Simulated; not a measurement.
Input, command and steps of a relaxation.

```yaml
crystal:
  lattice:
    - [3.0955094444, 0.0, 0.0]
    - [0.0, 3.0955094444, 0.0]
    - [0.0, 0.0, 3.1965873038]
  atoms:
    - { symbol: Nb, position: [0.0, 0.0, 0.0] }
    - { symbol: Ru, position: [0.5, 0.5, 0.5] }
basis:
  ecutwfc: 500
kpoints:
  mp_grid: { grid: [16, 16, 16] }
hamiltonian:
  xc: r2scan
scf:
  occupations: { method: gaussian, width: 0.1 }
output:
  forces: true
  stress: true
  eigenvalues: true
relax:
  adjacent_minimum: "off"
  f_tol: 0.008
  max_steps: 40
  cell: { stress_tol: 0.015, fix: [a, b, gamma] }
```

```bash
dft run input.yaml --threads 1 --pin off --max-ram 2560MiB --backend cpu --events-out ev --progress --plain --runs-dir out
```

Computed with an electronic-structure code, DFT r2SCAN, scalar-relativistic, plane waves, PAW.

Of 7 frames 6 are shown, positions in Å and forces in eV/Å; the SCF threshold varies from step to step. Steps run on the plane waves of an earlier cell, with a Pulay correction in the pressure. The basis is chosen afresh for the last frame, the zero of the energies, and at times for earlier ones too; energy and pressure can step there, also at an unchanged geometry. Where two frames share a geometry here, they differ by under 2 meV/atom and 0.3 GPa.

```xyz
2
Lattice="3.0955 0.0000 0.0000 0.0000 3.0955 0.0000 0.0000 0.0000 3.1966" Properties=species:S:1:pos:R:3:forces:R:3 pbc="T T T" step=1 free_energy_over_end_meV_per_atom=24.25 pressure_GPa=7.57
Nb    0.0000    0.0000    0.0000    0.0000    0.0000    0.0000
Ru    1.5478    1.5478    1.5983    0.0000    0.0000    0.0000
2
Lattice="3.0955 0.0000 0.0000 0.0000 3.0955 0.0000 0.0000 0.0000 3.3524" Properties=species:S:1:pos:R:3:forces:R:3 pbc="T T T" step=2 free_energy_over_end_meV_per_atom=1.39 pressure_GPa=-4.39
Nb    0.0000    0.0000    0.0000    0.0000    0.0000    0.0000
Ru    1.5478    1.5478    1.6762    0.0000    0.0000    0.0000
2
Lattice="3.0955 0.0000 0.0000 0.0000 3.0955 0.0000 0.0000 0.0000 3.3256" Properties=species:S:1:pos:R:3:forces:R:3 pbc="T T T" step=3 free_energy_over_end_meV_per_atom=0.48 pressure_GPa=-2.53
Nb    0.0000    0.0000    0.0000    0.0000    0.0000    0.0000
Ru    1.5478    1.5478    1.6628    0.0000    0.0000    0.0000
2
Lattice="3.0955 0.0000 0.0000 0.0000 3.0955 0.0000 0.0000 0.0000 3.3288" Properties=species:S:1:pos:R:3:forces:R:3 pbc="T T T" step=4 free_energy_over_end_meV_per_atom=0.47 pressure_GPa=-2.76
Nb    0.0000    0.0000    0.0000    0.0000    0.0000    0.0000
Ru    1.5478    1.5478    1.6644    0.0000    0.0000    0.0000
2
Lattice="3.0955 0.0000 0.0000 0.0000 3.0955 0.0000 0.0000 0.0000 3.3288" Properties=species:S:1:pos:R:3:forces:R:3 pbc="T T T" step=5 free_energy_over_end_meV_per_atom=0.00 pressure_GPa=-2.74
Nb    0.0000    0.0000    0.0000    0.0000    0.0000    0.0000
Ru    1.5478    1.5478    1.6644    0.0000    0.0000    0.0000
2
Lattice="3.0955 0.0000 0.0000 0.0000 3.0955 0.0000 0.0000 0.0000 3.3290" Properties=species:S:1:pos:R:3:forces:R:3 pbc="T T T" step=7 free_energy_over_end_meV_per_atom=0.00 pressure_GPa=-2.75
Nb    0.0000    0.0000    0.0000    0.0000    0.0000    0.0000
Ru    1.5478    1.5478    1.6645    0.0000    0.0000    0.0000
```

The run took 3.2 min on 1 thread of Arm Neoverse V2 (shared host), peak memory 0.6 GiB.